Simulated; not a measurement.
Wanted: the native input for a run.

* Task: band structure
* Functional: PBEsol
* Potentials or basis: built-in PAW
* Cutoff: 420 eV (not typed: the program's choice for these potentials)
* k mesh: 8 × 7 × 4
* Occupations: fermi-dirac, width 0.05 eV
* Spin: no spin polarisation
* Path: [["X", "G", "Y"], ["L", "G", "Z"], ["N", "G", "M"], ["R", "G"]]
* Points for each segment of the path: 10

Crystal: Ta2O5.

```
Ta O
1.0
     3.40078    0.00000    0.00000
    -0.00806    3.86025    0.00000
    -0.69986   -0.10829    8.18171
Ta O
2 5
Cartesian
  1.3540 3.7874 4.4039
  2.3994 -0.0731 8.0193
  1.4317 -0.0825 6.3326
  3.0336 3.7603 3.5191
  1.5357 0.0221 0.8299
  1.2914 1.8456 4.4828
  2.6993 1.8519 7.8392
```

The cell comes from a database or a generator and needn't be the stable form of this composition.

The input as run:

input.yaml

```yaml
crystal:
  lattice:
    - [3.4007806779, 0.0, 0.0]
    - [-0.0080609508, 3.8602487442, 0.0]
    - [-0.6998625593, -0.108290223, 8.1817118196]
  atoms:
    - { symbol: Ta, position: [0.511287, 0.996231, 0.538261] }
    - { symbol: Ta, position: [0.907262, 0.008562, 0.980151] }
    - { symbol: O, position: [0.580289, 0.000344, 0.773994] }
    - { symbol: O, position: [0.982889, 0.986187, 0.430121] }
    - { symbol: O, position: [0.472474, 0.00858, 0.101431] }
    - { symbol: O, position: [0.493677, 0.493482, 0.54791] }
    - { symbol: O, position: [0.992122, 0.506614, 0.958132] }
hamiltonian:
  xc: pbesol
  pseudopotentials: { kind: paw }
kpoints:
  mp_grid: { grid: [8, 7, 4] }
  band_path:
    path:
      - [[0.5, 0.0, 0.0], [0.0, 0.0, 0.0], [0.0, -0.5, 0.0]]
      - [[0.5, -0.5, 0.0], [0.0, 0.0, 0.0], [0.0, 0.5, -0.5]]
      - [[0.5, 0.5, -0.5], [0.0, 0.0, 0.0], [0.0, 0.0, -0.5]]
      - [[0.5, 0.0, -0.5], [0.0, 0.0, 0.0]]
    npoints: 10
scf:
  occupations: { method: fermi_dirac, width: 0.05 }
  n_extra_bands: 17
output:
  forces: true
  stress: true
  eigenvalues: true
  fatbands: true
```

Potentials or basis: built-in PAW.

Command:

```console
$ dft run input.yaml --threads 4 --pin off --max-ram 11264MiB --backend cpu --events-out ev --progress --plain --runs-dir out
```

It gave:

```yaml
Pressure: -5.3 GPa
Largest_force: 0.431 eV/Å
Band_gap_on_the_k_mesh: 2.56 eV, indirect (least direct gap 2.89 eV)
Band_gap_along_the_path: 2.53 eV, indirect (least direct gap 2.86 eV)
```

Caveat: the pressure holds a Pulay correction of +0.6 GPa for the finite cutoff; spin-orbit coupling is left out, which moves the levels of the heavy elements; the PAW data sets come from PBE, with cores solved anew for the run's functional, which leaves a small shift of forces and pressure.

Wall time 33 s on 4 threads of Intel(R) Xeon(R) Processor @ 2.50GHz (Skylake/Cascade Lake), on a shared host, peak memory 0.71 GiB.
